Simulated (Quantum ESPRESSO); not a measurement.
Input of a Quantum ESPRESSO 7.5 run:

The input pw.in:

```
&CONTROL
  calculation = 'scf'
  prefix = 'pwscf'
  outdir = './tmp'
  pseudo_dir = './pseudo'
  tprnfor = .true.
  tstress = .true.
  disk_io = 'low'
/
&SYSTEM
  ibrav = 0
  celldm(1) = 8
  nat = 5
  ntyp = 3
  ecutwfc = 65
  ecutrho = 780
  nbnd = 42
  input_dft = 'pbesol'
  occupations = 'smearing'
  smearing = 'fd'
  degauss = 0.00367493
  nspin = 2
  starting_magnetization(1) = 0.4118
  starting_magnetization(2) = 0.2667
  starting_magnetization(3) = 0
/
&ELECTRONS
  conv_thr = 1d-09
  electron_maxstep = 120
  mixing_beta = 0.3
/
ATOMIC_SPECIES
Eu   151.9640 Eu.paw.z_17.atompaw.wentzcovitch.v1.2.upf
Mn    54.9380 mn_pbe_v1.5.uspp.F.UPF
P     30.9738 P.pbe-n-rrkjus_psl.1.0.0.UPF
CELL_PARAMETERS alat
  0.9786419167906   0.0000000000000   0.0000000000000
 -0.4893209583953   0.8475287611539   0.0000000000000
  0.0000000000000   0.0000000000000   1.6615416950772
ATOMIC_POSITIONS crystal
Eu     0.0000000000    0.0000000000    0.0000000000
Mn     0.6666666667    0.3333333333    0.3800000000
Mn     0.3333333333    0.6666666667    0.6200000000
P      0.6666666667    0.3333333333    0.7400000000
P      0.3333333333    0.6666666667    0.2600000000
K_POINTS automatic
8 8 4 0 0 0
```

pp_density.in

```
&INPUTPP
  prefix = 'pwscf'
  outdir = './tmp'
  filplot = 'density.dat'
  plot_num = 0
/
&PLOT
  nfile = 1
  filepp(1) = 'density.dat'
  iflag = 3
  output_format = 6
  fileout = 'density.cube'
/
```

Contents of pp_potential.in:

```
&INPUTPP
  prefix = 'pwscf'
  outdir = './tmp'
  filplot = 'potential.dat'
  plot_num = 11
/
&PLOT
  nfile = 1
  filepp(1) = 'potential.dat'
  iflag = 3
  output_format = 6
  fileout = 'potential.cube'
/
```

The input pp_spin.in:

```
&INPUTPP
  prefix = 'pwscf'
  outdir = './tmp'
  filplot = 'spin.dat'
  plot_num = 6
/
&PLOT
  nfile = 1
  filepp(1) = 'spin.dat'
  iflag = 3
  output_format = 6
  fileout = 'spin.cube'
/
```

Potentials or basis: SSSP 1.3 efficiency PBE.

Launch:

```bash
$ OMP_NUM_THREADS=1 mpirun -n 2 pw.x -nk 2 -in pw.in > pw.out
$ OMP_NUM_THREADS=1 mpirun -n 1 pp.x -in pp_density.in > pp_density.out
$ OMP_NUM_THREADS=1 mpirun -n 1 pp.x -in pp_potential.in > pp_potential.out
$ OMP_NUM_THREADS=1 mpirun -n 1 pp.x -in pp_spin.in > pp_spin.out
```

Problem. What does it give for the pressure?

Solution. -12.0 GPa.

Problem. What does it give for the largest force?

Solution. 0.923 eV/Å.

Problem. Estimate the net moment.

Solution. 13.86 μB per cell.

Stress tensor (GPa, compression positive):
```
-11.76   0.00   0.00
  0.00 -11.76   0.00
  0.00   0.00 -12.46
```

Caveat: the potentials were made for another functional, which shifts forces and pressure; spin-orbit coupling is left out, which moves the levels of the heavy elements; without U or exact exchange the f levels are misplaced, which can close gaps and shift moments and volumes; only a ferromagnetic start was run, and an antiferromagnetic order may lie lower in energy. The state reached can hang on the start; a lower one may exist.

**The experiment to reproduce.**

From “Magnetic phase crossover in strongly correlated EuMn2P2”, 2022, arxiv:2209.01707, for a bulk crystal of EuMn2P2: band gap 0.2 eV (from transport).

Measured gap of EuMn2P2: 0.2 eV (from transport; “Magnetic phase crossover in strongly correlated EuMn2P2”, 2022, arxiv:2209.01707). This calculation gives 0.00 eV (-0.20 eV). Spin-orbit coupling on Eu is left out. The value is that of PBEsol on a finite k mesh, which can miss the band edges, without temperature or zero-point motion. Semilocal functionals fall short of measured gaps as a rule. The run's magnetic order (collinear spin, ferromagnetic start) needn't be the measured crystal's.

Time and hardware: a run of the PBEsol single point behind this (5 atoms in its input) took 6.6 min on 2 MPI ranks of Intel Xeon 6975P-C (Granite Rapids). The host was shared with other jobs.
